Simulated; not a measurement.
**BaO₂: how the free axis answers a strain**

BaO₂, I4/mmm, a = 3.774 Å, c = 6.755 Å. The structure is a Materials Project entry; whether it is the stable form wasn't checked. The program: PBEsol, PAW, 420 eV, Γ-centred 8×8×4 mesh on 6 atoms, Gaussian smearing 0.02 eV; no spin polarisation. Series: uniaxial strain along a, with b, c and atoms relaxed; x is the strain in per cent. y is the change of c in per cent of 6.755 Å.

| x (%) | y (%) |
| --- | --- |
| -3.0 | ? |
| -1.5 | 0.17 |
| 0.0 | 0.00 |
| 1.5 | -0.22 |
| 3.0 | -0.48 |

Task: Fit y = c1 x + c2 x² to the other rows, say what c1 measures, and predict the missing y.

Result: Least squares on the rows shown. y = −0.1294 x − 0.01030 x². So −c1 = 0.129 is Poisson's ratio for this pair of axes. Along b the same runs (not shown) give 0.47. At x = -3.0 the fit asked for gives 0.30 %. The run gave 0.33 %, so the fit is 0.03 % too low, a small miss on the scale of the series. The form still works here, 33 % of the fitted range beyond its end.

Cost: 10 of the runs behind this (inputs of 6 atoms) needed 15 s to 3.6 min of wall time each (median 59 s), on one thread (processor not recorded). The program was a development build.
